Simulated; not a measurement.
# Ni2P: one candidate structure, part 2 of 2

Aim: relax Ni2P from this start, structure reported for this formula (P-62m, No. 189), and see where it ends.

DFT PBE, scalar-relativistic, plane waves, PAW. The steps go on from the part before.

## 3. Relaxing cell and atoms

input.yaml reads:

```yaml
crystal:
  lattice:
    - [5.8589987699, 0.0, 0.0]
    - [-2.929499385, 5.0740417755, 0.0]
    - [0.0, 0.0, 3.382]
  atoms:
    - { symbol: Ni, position: [0.25755, 0.0, 0.0] }
    - { symbol: Ni, position: [0.74245, 0.74245, 0.0] }
    - { symbol: Ni, position: [0.0, 0.25755, 0.0] }
    - { symbol: Ni, position: [0.59575, 0.0, 0.5] }
    - { symbol: Ni, position: [0.40425, 0.40425, 0.5] }
    - { symbol: Ni, position: [0.0, 0.59575, 0.5] }
    - { symbol: P, position: [0.3333333333, 0.6666666667, 0.0] }
    - { symbol: P, position: [0.6666666667, 0.3333333333, 0.0] }
    - { symbol: P, position: [0.0, 0.0, 0.5] }
basis:
  ecutwfc: 420
kpoints:
  mp_grid: { grid: [6, 6, 12] }
hamiltonian:
  xc: pbe
scf:
  occupations: { method: gaussian, width: 0.1 }
output:
  forces: true
  stress: true
  eigenvalues: true
relax:
  adjacent_minimum: "off"
  f_tol: 0.01
  max_steps: 80
  cell: { stress_tol: 0.05 }
```

Started as:

```sh
> dft run input.yaml --threads 4 --pin off --max-ram 10240MiB --backend cpu --events-out ev --progress --plain --runs-dir out
```

The program printed:

```text
Warning: RAYON_NUM_THREADS=4 ignored (pool sized by the plan → 4); use --threads N
Engine: dft, x86_64-unknown-linux-gnu
Pseudopotentials: kind: paw
Pseudopotential: Ni, paw, valence charge 18, recommended cutoff 420 eV (normal), Ni.paw
Pseudopotential: P, paw, valence charge 5, recommended cutoff 420 eV (normal), P.paw
Functional definition: PBE
  parameter kappa = 0.804
  parameter beta = 0.06672455060314922
  exchange = pbe_x(kappa = kappa, mu = beta*pi^2/3)
  correlation = pbe_c(beta = beta)
Crystal: 9 atoms, lattice volume = 100.543 Å³
Basis set: ecut = 420 eV, 1931 PW (Γ), exchange–correlation on 80×80×48 points (8 copies of the dense FFT grid, shifted against one another)
Bands: 74, of which v1, the nominal top of the filled ones, is band 62 counted from 1 (61 counted from 0)
Symmetry: 12 space group operations
Space group: P-62m (ITA 189), of the structure as read, at distance tolerance 4.6e-5 Å
k-points: 49 of 432 (time reversal used)
Non-local potential: Ni, projectors of the file, l = 0: 3, l = 1: 2, l = 2: 3, l = 3: 1
Non-local potential: P, projectors of the file, l = 0: 2, l = 1: 2, l = 2: 2
PAW form: soft (Blöchl's): semilocal exchange-correlation on the pseudo side does not see the compensation charge
PAW one-centre angular grid: Ni, 590 points (default); XC on 64 Gauss nodes
PAW one-centre angular grid: P, 110 points (default); XC on 64 Gauss nodes
Initial density: superposition of atomic densities (neutral atoms: chi_scale 0, normalization atom), corrected by the library's trained network
Initial wavefunctions: pseudopotential atomic-orbital guess
Functional: x = pbe(κ = 0.804, μ = 0.2195149727645171), c = pbe(β = 0.06672455060314922)
SCF iter   1: F=—  HF=-37309.757665 eV  |F-HF|=—  |Δ(HF+E_count)|=         —  Δρ=8.39e-3  dr2=4.40e-2  ethr=1.77e-3  ⟨swp⟩=5.0  Hψ=12737  notcnv=0  defer=23
preconditioner: auto → Kerker (q_TF=auto, 2.822 Å⁻¹)  [metal: Δε(μ)=0.022 eV  Ē_g=7.651 eV  σ=0.100 eV  W_gap=0.12  n_scr=32 (ndim 8)  ℏωp=32.1 eV  f_vac=0.000  D(μ)=6.11/eV (n_scr^D=68)]
SCF iter   2: F=—  HF=-37309.752446 eV  |F-HF|=—  |Δ(HF+E_count)|=   5.22e-3  Δρ=3.62e-3  dr2=1.08e-2  ethr=3.58e-5  ⟨swp⟩=2.0  Hψ=4738  notcnv=0  defer=43
SCF iter   3: F=—  HF=-37309.751182 eV  |F-HF|=—  |Δ(HF+E_count)|=   1.26e-3  Δρ=6.46e-4  dr2=9.55e-4  ethr=8.79e-6  ⟨swp⟩=1.0  Hψ=3344  notcnv=0  defer=43
SCF iter   4: F=—  HF=-37309.751114 eV  |F-HF|=—  |Δ(HF+E_count)|=   6.87e-5  Δρ=2.25e-4  dr2=9.14e-5  ethr=7.76e-7  ⟨swp⟩=2.5  Hψ=5275  notcnv=0  defer=43
SCF iter   5: F=—  HF=-37309.751100 eV  |F-HF|=—  |Δ(HF+E_count)|=   1.40e-5  Δρ=1.80e-4  dr2=2.80e-5  ethr=7.43e-8  ⟨swp⟩=2.0  Hψ=5024  notcnv=0  defer=43
SCF iter   6: F=—  HF=-37309.751094 eV  |F-HF|=—  |Δ(HF+E_count)|=   5.45e-6  Δρ=5.72e-5  dr2=2.70e-6  ethr=2.28e-8  ⟨swp⟩=2.1  Hψ=5195  notcnv=0  defer=43
SCF iter   7: F=—  HF=-37309.751094 eV  |F-HF|=—  |Δ(HF+E_count)|=   1.34e-7  Δρ=1.24e-5  dr2=1.71e-7  ethr=2.20e-9  ⟨swp⟩=2.0  Hψ=5622  notcnv=0  defer=43
SCF iter   8: F=-37309.751094 eV  HF=-37309.751094 eV  |F-HF|=1.07e-8  |Δ(HF+E_count)|=   3.67e-8  Δρ=3.80e-6  dr2=8.59e-9  ethr=8.13e-11  ⟨swp⟩=9.0  Hψ=17036  notcnv=0
SCF 1 converged in 8 iterations: F = -37309.751094 eV  dr2 = 8.59e-9
relax step   1: F+E_penalty+E_count = -37309.75109410 eV  Δ(F+E_penalty+E_count) = +0.000e0 eV  max|allowed force component| = 1.323e-1 eV/Å  Δτ_max = 0.0000 Å  P = +0.358 GPa  Ω = 100.543 Å³  (8 SCF iters, dr2 threshold 1.00e-7 eV, accepted)
Crystal: 9 atoms, lattice volume = 100.648 Å³
Basis set: ecut = 420 eV, 1955 PW (Γ), exchange–correlation on 80×80×48 points (8 copies of the dense FFT grid, shifted against one another)
Initial density: handed on by an earlier stage of this run
Initial wavefunctions: those handed on with the density
iter 1 solved again at ethr=6.94e-7 eV; its pass at ethr=3.10e-3 eV (dr2=8.54e-4 eV) is discarded
SCF iter   1: F=—  HF=-37309.754518 eV  |F-HF|=—  |Δ(HF+E_count)|=         —  Δρ=1.25e-3  dr2=7.72e-4  ethr=6.94e-7  ⟨swp⟩=2.0  Hψ=14875  notcnv=0
preconditioner: auto → Kerker (q_TF=auto, 2.821 Å⁻¹)  [metal: Δε(μ)=0.021 eV  Ē_g=7.651 eV  σ=0.100 eV  W_gap=0.12  n_scr=32 (ndim 8)  ℏωp=32.1 eV  f_vac=0.000  D(μ)=6.18/eV (n_scr^D=68)]
SCF iter   2: F=—  HF=-37309.754377 eV  |F-HF|=—  |Δ(HF+E_count)|=   1.41e-4  Δρ=6.20e-4  dr2=2.52e-4  ethr=6.27e-7  ⟨swp⟩=1.0  Hψ=3626  notcnv=0
SCF iter   3: F=—  HF=-37309.754300 eV  |F-HF|=—  |Δ(HF+E_count)|=   7.73e-5  Δρ=1.05e-4  dr2=1.35e-5  ethr=2.05e-7  ⟨swp⟩=2.0  Hψ=5748  notcnv=0
SCF iter   4: F=—  HF=-37309.754297 eV  |F-HF|=—  |Δ(HF+E_count)|=   3.00e-6  Δρ=5.40e-5  dr2=2.17e-6  ethr=1.10e-8  ⟨swp⟩=2.0  Hψ=5732  notcnv=0
iter 5 did not close the SCF: its close was put off for the readings that it lacked (scf_convergence_deferred on its scf_iter line)
SCF iter   5: F=-37309.754296 eV  HF=-37309.754297 eV  |F-HF|=9.04e-8  |Δ(HF+E_count)|=   3.41e-7  Δρ=1.22e-5  dr2=1.16e-7  ethr=1.77e-9  ⟨swp⟩=2.2  Hψ=5200  notcnv=0
SCF iter   6: F=-37309.754296 eV  HF=-37309.754297 eV  |F-HF|=3.96e-8  |Δ(HF+E_count)|=   1.89e-8  Δρ=7.17e-6  dr2=4.33e-8  ethr=9.41e-11  ⟨swp⟩=2.2  Hψ=12616  notcnv=0
SCF 2 converged in 6 iterations: F = -37309.754296 eV  dr2 = 4.33e-8
relax step   2: F+E_penalty+E_count = -37309.75429648 eV  Δ(F+E_penalty+E_count) = -3.202e-3 eV  max|allowed force component| = 1.062e-1 eV/Å  Δτ_max = 0.0073 Å  P = +0.170 GPa  Ω = 100.648 Å³  energy of the carried Pulay correction = -3.963e-5 eV  (6 SCF iters, dr2 threshold 9.00e-7 eV, accepted)
Crystal: 9 atoms, lattice volume = 100.607 Å³
iter 1 solved again at ethr=1.14e-5 eV; its pass at ethr=3.10e-3 eV (dr2=1.40e-2 eV) is discarded
SCF iter   1: F=—  HF=-37309.763775 eV  |F-HF|=—  |Δ(HF+E_count)|=         —  Δρ=5.30e-3  dr2=1.39e-2  ethr=1.14e-5  ⟨swp⟩=2.0  Hψ=16346  notcnv=0
preconditioner: auto → Kerker (q_TF=auto, 2.821 Å⁻¹)  [metal: Δε(μ)=0.006 eV  Ē_g=7.659 eV  σ=0.100 eV  W_gap=0.03  n_scr=32 (ndim 8)  ℏωp=32.1 eV  f_vac=0.000  D(μ)=6.02/eV (n_scr^D=68)]
SCF iter   2: F=—  HF=-37309.760754 eV  |F-HF|=—  |Δ(HF+E_count)|=   3.02e-3  Δρ=2.70e-3  dr2=4.86e-3  ethr=1.13e-5  ⟨swp⟩=1.0  Hψ=3626  notcnv=0
SCF iter   3: F=—  HF=-37309.759248 eV  |F-HF|=—  |Δ(HF+E_count)|=   1.51e-3  Δρ=4.23e-4  dr2=1.85e-4  ethr=3.95e-6  ⟨swp⟩=2.0  Hψ=5907  notcnv=0
SCF iter   4: F=—  HF=-37309.759220 eV  |F-HF|=—  |Δ(HF+E_count)|=   2.75e-5  Δρ=2.33e-4  dr2=3.56e-5  ethr=1.50e-7  ⟨swp⟩=2.0  Hψ=5914  notcnv=0
SCF iter   5: F=—  HF=-37309.759213 eV  |F-HF|=—  |Δ(HF+E_count)|=   7.57e-6  Δρ=6.46e-5  dr2=3.26e-6  ethr=2.89e-8  ⟨swp⟩=2.3  Hψ=5541  notcnv=0
SCF iter   6: F=-37309.759211 eV  HF=-37309.759212 eV  |F-HF|=4.36e-7  |Δ(HF+E_count)|=   6.17e-7  Δρ=2.51e-5  dr2=6.08e-7  ethr=5.73e-10  ⟨swp⟩=6.1  Hψ=15870  notcnv=0
SCF 3 converged in 6 iterations: F = -37309.759211 eV  dr2 = 6.08e-7
relax step   3: F+E_penalty+E_count = -37309.75921147 eV  Δ(F+E_penalty+E_count) = -4.915e-3 eV  max|allowed force component| = 1.559e-2 eV/Å  Δτ_max = 0.0306 Å  P = +0.427 GPa  Ω = 100.607 Å³  energy of the carried Pulay correction = -2.429e-5 eV  (6 SCF iters, dr2 threshold 7.05e-7 eV, accepted)
[... 11 lines left out ...]
relax step   4: F+E_penalty+E_count = -37309.75918886 eV  Δ(F+E_penalty+E_count) = +2.261e-5 eV  max|allowed force component| = 7.453e-3 eV/Å  Δτ_max = 0.0029 Å  P = -0.457 GPa  Ω = 101.068 Å³  energy of the carried Pulay correction = -1.970e-4 eV  (6 SCF iters, dr2 threshold 8.17e-7 eV, accepted)
[... 12 lines left out ...]
relax step   5: F+E_penalty+E_count = -37309.75962179 eV  Δ(F+E_penalty+E_count) = -4.329e-4 eV  max|allowed force component| = 4.322e-3 eV/Å  Δτ_max = 0.0009 Å  P = -0.000 GPa  Ω = 100.830 Å³  energy of the carried Pulay correction = -1.080e-4 eV  (6 SCF iters, dr2 threshold 5.32e-7 eV, accepted)
Initial wavefunctions: pseudopotential atomic-orbital guess (no wavefunctions were taken with the density)
iter 1 solved again at ethr=2.22e-7 eV; its pass at ethr=3.10e-3 eV (dr2=2.73e-4 eV) is discarded
SCF iter   1: F=—  HF=-37309.759533 eV  |F-HF|=—  |Δ(HF+E_count)|=         —  Δρ=2.52e-4  dr2=1.33e-6  ethr=2.22e-7  ⟨swp⟩=3.1  Hψ=22682  notcnv=0
SCF iter   2: F=—  HF=-37309.759673 eV  |F-HF|=—  |Δ(HF+E_count)|=   1.41e-4  Δρ=1.28e-4  dr2=3.44e-7  ethr=1.08e-9  ⟨swp⟩=2.0  Hψ=5808  notcnv=0
SCF iter   3: F=—  HF=-37309.759715 eV  |F-HF|=—  |Δ(HF+E_count)|=   4.21e-5  Δρ=8.17e-7  dr2=3.60e-10  ethr=2.80e-10  ⟨swp⟩=1.0  Hψ=3627  notcnv=0
iter 4 did not close the SCF: its close was put off for the readings that it lacked (scf_convergence_deferred on its scf_iter line)
SCF iter   4: F=-37309.759715 eV  HF=-37309.759715 eV  |F-HF|=3.64e-11  |Δ(HF+E_count)|=  1.96e-10  Δρ=2.25e-7  dr2=6.68e-11  ethr=1.00e-12  ⟨swp⟩=2.0  Hψ=5725  notcnv=0
iter 5 did not close the SCF: its close was put off for the readings that it lacked (scf_convergence_deferred on its scf_iter line)
SCF iter   5: F=-37309.759715 eV  HF=-37309.759715 eV  |F-HF|=3.64e-11  |Δ(HF+E_count)|=  7.28e-12  Δρ=2.01e-7  dr2=3.18e-11  ethr=1.00e-12  ⟨swp⟩=1.0  Hψ=3626  notcnv=0
iter 6 did not close the SCF: its close was put off for the readings that it lacked (scf_convergence_deferred on its scf_iter line)
SCF iter   6: F=-37309.759715 eV  HF=-37309.759715 eV  |F-HF|=1.46e-11  |Δ(HF+E_count)|=  1.46e-11  Δρ=6.18e-8  dr2=4.26e-12  ethr=1.00e-12  ⟨swp⟩=1.0  Hψ=3626  notcnv=0
iter 7 did not close the SCF: its close was put off for the readings that it lacked (scf_convergence_deferred on its scf_iter line)
SCF iter   7: F=-37309.759715 eV  HF=-37309.759715 eV  |F-HF|=7.28e-12  |Δ(HF+E_count)|=  7.28e-12  Δρ=1.29e-8  dr2=3.49e-13  ethr=1.00e-12  ⟨swp⟩=1.0  Hψ=3626  notcnv=0
SCF iter   8: F=-37309.759715 eV  HF=-37309.759715 eV  |F-HF|=7.28e-12  |Δ(HF+E_count)|=    0.00e0  Δρ=7.90e-9  dr2=7.73e-14  ethr=1.00e-12  ⟨swp⟩=2.0  Hψ=10144  notcnv=0
SCF 6 converged in 8 iterations: F = -37309.759715 eV  dr2 = 7.73e-14
relax step   6: F+E_penalty+E_count = -37309.75971536 eV  Δ(F+E_penalty+E_count) = -9.357e-5 eV  max|allowed force component| = 4.386e-3 eV/Å  Δτ_max = 0.0000 Å  P = +0.000 GPa  Ω = 100.830 Å³  stress off target by 6.23e-3 GPa  SCF on the basis re-selected at this cell (its energy is not comparable with the rows above)  (8 SCF iters)
basis re-selected at this cell: Δ(F+E_penalty+E_count) = -9.357e-5 eV, ΔP = +0.000 GPa vs the last step (what re-selecting the basis moved, of the pressure what is left beyond the Pulay correction that the steps carried, after the strain that the cell walked since its last selection, with what the two solves' SCF thresholds leave and, on support functions, any second-order correction that the steps lacked; it is no measure of the basis error at this ecutwfc). This SCF's stress stands 6.23e-3 GPa from its target on what of the cell is left free (relax.cell.stress_tol is 5.00e-2 GPa) and its largest allowed force component is 4.39e-3 eV/Å (relax.f_tol is 1.00e-2 eV/Å): within both
SCF converged after 8 iterations
Free energy (F): -37309.759715 eV
Harris-Foulkes:  -37309.759715 eV  (|F-HF|=7.28e-12)
Internal energy: -37309.729411 eV  (E = F + TS)
E sigma→0 (E₀):  -37309.744563 eV
Entropy (-TS):   -0.030305 eV (-3.367 meV/atom)
Fermi energy:    17.322042 eV
--- Per-component energies (eV) ---
  E_band       = -1719.742960
  E_kinetic    = 1929.540361
  E_local      = -23655.548171  (includes V_loc(G=0)·N_el)
  E_nonlocal   = 3933.895301
  E_hartree    = 10066.572206
  E_xc         = -700.220374
  E_vxc        = -848.067743  (∫ρ·V_xc dr)
  E_paw        = -11507.188502  (= ΣΔE_a)
  E_vpaw       = -3212.710202  (= ΣTr[D̂ρ^β])
  E_aug_tail   = 0.003111  (compensation charges beyond the density's cutoff)
  E_ewald      = -17376.783342
  E_smearing   = -0.030305  (= −TS)
  E_closure    = -0.000000  (closes the sum)
  Σ components = -37309.759715   (vs F -37309.759715, Δ=0.00e0)
--- Forces (eV/Å), atoms counted from 1 ---
  atom   1  Ni     0.00438642     0.00000000    -0.00000000
  atom   2  Ni    -0.00219321    -0.00379875     0.00000000
  atom   3  Ni    -0.00219321     0.00379875     0.00000000
  atom   4  Ni    -0.00231057    -0.00000000     0.00000000
  atom   5  Ni     0.00115528     0.00200101     0.00000000
  atom   6  Ni     0.00115528    -0.00200101    -0.00000000
  atom   7  P      0.00000000     0.00000000     0.00000000
  atom   8  P      0.00000000     0.00000000    -0.00000000
  atom   9  P     -0.00000000    -0.00000000     0.00000000
  max |Σ_I F_I| component: 6.97e-17 eV/Å
--- Stress (GPa, compression-positive) ---
        0.003304      -0.000000       0.000000
       -0.000000       0.003304      -0.000000
        0.000000      -0.000000      -0.006228
  P = ⅓ Tr σ = 0.0001 GPa (0.001 kbar)
--- Band table (eV; the first three rows and the last of 49) ---
  k-point 0: bands = ["-86.6402", "-86.6365", "-86.6365", "-86.1350", "-86.1346", "-86.1346", "-47.1709", "-47.1346", "-47.1346", "-47.0325", "-47.0325", "-47.0196", "-46.9968", "-46.9898", "-46.9898", "-46.5898", "-46.5898", "-46.5877", "-46.5765", "-46.5765", "-46.5750", "-46.5049", "-46.4977", "-46.4977", "2.7551", "4.9921", "5.5945", "10.0644", "10.0644", "10.2064", "10.2064", "11.8757", "12.5121", "12.5121", "12.7440", "12.8130", "13.7230", "13.7230", "14.0572", "14.0572", "14.1068", "14.1899", "14.1899", "14.3206", "14.3206", "14.5978", "15.0617", "15.0617", "15.0933", "15.0933", "15.2848", "15.4349", "15.7290", "15.7290", "15.8300", "15.8569", "15.8605", "15.8914", "15.8914", "16.0515", "16.1677", "16.1677", "19.6978", "19.6978", "19.7469", "20.1134", "20.5163", "22.1503", "22.8033", "23.0546", "23.0546", "23.7395", "24.9346", "24.9346"]
  k-point 1: bands = ["-86.6402", "-86.6365", "-86.6365", "-86.1350", "-86.1346", "-86.1346", "-47.1708", "-47.1346", "-47.1346", "-47.0325", "-47.0325", "-47.0195", "-46.9968", "-46.9902", "-46.9902", "-46.5898", "-46.5898", "-46.5878", "-46.5765", "-46.5765", "-46.5754", "-46.5050", "-46.4976", "-46.4976", "2.8320", "5.0310", "5.6326", "10.1312", "10.1312", "10.2700", "10.2700", "11.7466", "12.4990", "12.4990", "12.6088", "12.6780", "13.6771", "13.6771", "13.9087", "13.9087", "14.0713", "14.2192", "14.2192", "14.4566", "14.4566", "14.5091", "15.0446", "15.0446", "15.1367", "15.1367", "15.3430", "15.3506", "15.7247", "15.7247", "15.7327", "15.8413", "15.8984", "15.8984", "16.0306", "16.0538", "16.1776", "16.1776", "19.1560", "19.6038", "19.6557", "19.6557", "21.0342", "22.6813", "23.1279", "23.1279", "23.5461", "23.6576", "23.6576", "24.0656"]
  k-point 2: bands = ["-86.6402", "-86.6365", "-86.6365", "-86.1350", "-86.1345", "-86.1345", "-47.1706", "-47.1347", "-47.1347", "-47.0325", "-47.0325", "-47.0193", "-46.9970", "-46.9912", "-46.9912", "-46.5896", "-46.5896", "-46.5880", "-46.5766", "-46.5766", "-46.5763", "-46.5051", "-46.4975", "-46.4975", "3.0585", "5.1362", "5.7409", "10.3236", "10.3236", "10.4522", "10.4522", "11.3684", "12.0272", "12.4557", "12.4557", "12.4861", "13.6057", "13.6057", "13.6988", "13.6988", "13.9999", "14.2774", "14.2774", "14.4422", "14.5472", "14.5472", "15.0818", "15.0818", "15.1786", "15.2260", "15.2260", "15.3654", "15.6658", "15.7191", "15.7191", "15.7583", "15.9076", "15.9076", "16.1832", "16.2115", "16.2115", "16.2402", "18.4301", "18.7740", "19.4899", "19.4899", "21.6454", "22.2319", "22.2319", "23.1088", "23.1088", "23.9062", "24.0243", "24.0243"]
  k-point 48: bands = ["-86.6401", "-86.6364", "-86.6364", "-86.1348", "-86.1348", "-86.1345", "-47.1701", "-47.1346", "-47.1346", "-47.0328", "-47.0328", "-47.0181", "-47.0006", "-46.9939", "-46.9939", "-46.5892", "-46.5892", "-46.5878", "-46.5787", "-46.5779", "-46.5779", "-46.5011", "-46.5011", "-46.4976", "5.0961", "5.5751", "5.5751", "8.8170", "9.8749", "9.8749", "11.5466", "11.6909", "11.6909", "11.9953", "11.9953", "12.6537", "13.6070", "13.7986", "13.7986", "13.8766", "13.8985", "13.9009", "13.9009", "14.4112", "14.4112", "14.6736", "14.6736", "14.9470", "15.1457", "15.1457", "15.2460", "15.4308", "15.4992", "15.4992", "15.8898", "15.9604", "15.9604", "15.9782", "16.0393", "16.0393", "17.4293", "17.7056", "17.7056", "18.0361", "18.0361", "19.1856", "19.5467", "21.8724", "21.8724", "22.0991", "22.0991", "23.0573", "23.0573", "23.1626"]
--- Relaxed structure (5 steps of the walk, 5 accepted, 1 SCFs on fresh bases) ---
  F+E_penalty+E_count = -37309.75971536 eV   max|allowed force component| = 4.386e-3 eV/Å   (the final SCF, on the basis selected at the relaxed cell)
  cell:  # Å, volume = 100.8304 Å³
    - [5.877891007418183, 2.8960568476905277e-11, -1.6683464648443594e-34]
    - [-2.9389455037341725, 5.090402933085774, -1.1360500687427063e-34]
    - [-9.63022517266754e-35, -1.3132125235455737e-34, 3.369906270492246]
  atoms:
    - { symbol: Ni, position: [0.26001768815087867, 4.532106359722182e-20, 5.345529420184391e-51] }
    - { symbol: Ni, position: [0.7399823118491216, 0.7399823118491213, 0.0] }
    - { symbol: Ni, position: [-2.7755575615628914e-17, 0.2600176881508786, -2.6727647100921956e-51] }
    - { symbol: Ni, position: [0.601699758714741, 1.9309340631553398e-19, 0.5] }
    - { symbol: Ni, position: [0.3983002412852592, 0.39830024128525915, 0.5] }
    - { symbol: Ni, position: [1.4641357921323007e-35, 0.6016997587147409, 0.5] }
    - { symbol: P, position: [0.3333333333333334, 0.6666666666666669, 1.0691058840368783e-50] }
    - { symbol: P, position: [0.6666666666666669, 0.3333333333333333, 1.6036588260553174e-50] }
    - { symbol: P, position: [-9.451252555191674e-21, -2.967725567270608e-21, 0.5] }
```

Wall time 29 s (4 threads of Intel Xeon 6975P-C (Granite Rapids), shared host); peak memory 0.69 GiB.

Relaxation path:

```
step  energy from step 1 (eV/cell)  largest force component (eV/Å)  pressure (GPa)  volume (Å³)
   1                        0.0000                          0.1323            0.36       100.54
   2                       -0.0032                          0.1062            0.17       100.65
   3                       -0.0081                          0.0156            0.43       100.61
   4                       -0.0081                          0.0075           -0.46       101.07
   5                       -0.0085                          0.0043            0.00       100.83
   6                       -0.0086                          0.0044            0.00       100.83
```

Step 1 is the start. Step 6 repeats the geometry before it on a plane-wave basis chosen anew for that cell, so its energy need not be comparable with the rows above.

|  | before | after | change |
| --- | --- | --- | --- |
| a (Å) | 5.859 | 5.878 | +0.3 % |
| b (Å) | 5.859 | 5.878 | +0.3 % |
| c (Å) | 3.382 | 3.370 | -0.4 % |
| volume (Å³/atom) | 11.17 | 11.20 | +0.3 % |
| shortest distance (Å) | 2.209 | 2.207 | -0.1 % |
| space group (0.01 Å) | P-62m | P-62m | same |

Forces and stress were held to the start's 12 operations: a distortion of lower symmetry was not tested.

## 4. Variant: ecutwfc 400 eV

Edit input.yaml of step 3 so:

```diff
@@ -16,3 +16,3 @@
 basis:
-  ecutwfc: 420
+  ecutwfc: "400 eV"
 kpoints:
@@ -25,4 +25,4 @@
   forces: true
+  eigenvalues: true
   stress: true
-  eigenvalues: true
 relax:
```

Started as:

```sh
> dft run input.yaml --threads 4 --pin off --max-ram 10240MiB --backend cpu --events-out ev --progress --plain --runs-dir out
```

The program printed (excerpt; [...] marks lines left out):

```text
Warning: basis.ecutwfc = 400 eV is below the records' recommended 420 eV, and the density's cutoff is lower with it unless basis.ecutrho_ratio is high enough to keep the records' density cutoff: compare with a run at a higher cutoff
Warning: RAYON_NUM_THREADS=4 ignored (pool sized by the plan → 4); use --threads N
[...]
[... 4 set-up lines as earlier in the session ...]
[...]
    - { symbol: Ni, position: [-5.551115123125783e-17, 0.2600023822002137, 0.0] }
    - { symbol: Ni, position: [0.6016778756569792, 1.4933412575193635e-19, 0.5000000000000001] }
    - { symbol: Ni, position: [0.3983221243430207, 0.39832212434302067, 0.5000000000000001] }
    - { symbol: Ni, position: [3.6293351306044395e-35, 0.6016778756569794, 0.5000000000000001] }
    - { symbol: P, position: [0.33333333333333337, 0.6666666666666669, -2.6727647100921956e-51] }
    - { symbol: P, position: [0.6666666666666667, 0.3333333333333333, 0.0] }
    - { symbol: P, position: [5.2476034208375173e-20, 1.6025718063252563e-20, 0.5000000000000001] }
```

It took 27 s on 4 threads of Intel Xeon 6975P-C (Granite Rapids), shared host; peak memory 0.67 GiB.

```
    run     ending  energy change  pressure (GPa)  gap (eV)  force (eV/Å)  cycles  time
 step 3  converged              0             0.0      0.00          0.00       -  29 s
variant  converged  +0.3 meV/atom             0.0      0.00          0.00       -  27 s
```

Changing the cutoff hardly moves the energy: +0.3 meV/atom.

## 5. Results

What follows sums up all 2 parts. Changes of volume or cell count from the first structure of part 1.

Formation energies count from the elements, computed with the same settings in runs not shown here.

| quantity | value |
| --- | --- |
| cell | a = 5.878 Å, b = 5.878 Å, c = 3.370 Å, α = 90.00°, β = 90.00°, γ = 120.00° |
| space group | P-62m (No. 189) |
| volume | 11.20 Å³/atom |
| gap on the mesh | none (metal) |
| formation energy from the elements | -0.489 eV/atom |

In words: The space group stayed P-62m, and from the first guess the volume went from 11.17 to 11.20 Å³/atom. With -0.49 eV/atom it lies under the elements, which doesn't yet make it stable against other compounds of them. A spin-polarised run here lost its starting moments, which speaks against magnetism, though one start doesn't rule it out.
